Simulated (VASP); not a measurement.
Here is a VASP 6.6.1 calculation.

The input INCAR:

```
SYSTEM = MgSe
PREC = Accurate
ENCUT = 520
EDIFF = 1E-6
ISMEAR = 0
SIGMA = 0.1
LREAL = Auto
LASPH = .True.
NELM = 100
ALGO = Normal
ISIF = 2
LWAVE = .False.
LCHARG = .False.
NBANDS = 46
ISYM = 0
```

The input KPOINTS:

```
Automatic mesh
0
Gamma
  2 2 2
  0.5 0.5 0.5
```

The input POSCAR:

```
MgSe
1.0
    5.9378553884     -5.9378553884      0.0000000000
    5.9378553884      0.0000000000      5.9378553884
    0.0000000000     -5.9378553884      5.9378553884
Mg Se
8 8
Direct
    0.5000000000      0.0000000000      0.0000000000
    0.5000000000      0.0000000000      0.5000000000
    0.5000000000      0.5000000000      0.0000000000
    0.5000000000      0.5000000000      0.5000000000
    0.0000000000      0.0000000000      0.0000000000
    0.0000000000      0.0000000000      0.5000000000
    0.0000000000      0.5000000000      0.0000000000
    0.0000000000      0.5000000000      0.5000000000
    0.3750000000      0.3750000000      0.8750000000
    0.3750000000      0.3750000000      0.3750000000
    0.3750000000      0.8750000000      0.8750000000
    0.3750000000      0.8750000000      0.3750000000
    0.8750000000      0.3750000000      0.8750000000
    0.8750000000      0.3750000000      0.3750000000
    0.8750000000      0.8750000000      0.8750000000
    0.8750000000      0.8750000000      0.3750000000
```

Potentials or basis: VASP PAW LDA potentials, release 64 (Mg, Se).

The run is started by

```bash
$ cat potpaw_LDA.64/Mg/POTCAR potpaw_LDA.64/Se/POTCAR > POTCAR
$ mpirun -np 1 vasp_std > vasp.out
```

Q: Predict the band gap on the k mesh.

A: 3.25 eV.

Q: What does it give for the pressure?

A: -1.7 GPa.

A k mesh can miss the band edges.

The LDA single point behind this (16 atoms in its input) took 7.2 min of wall time on one MPI rank of Intel Xeon 6975P-C (Granite Rapids). The host was shared with other jobs, which can slow a run.
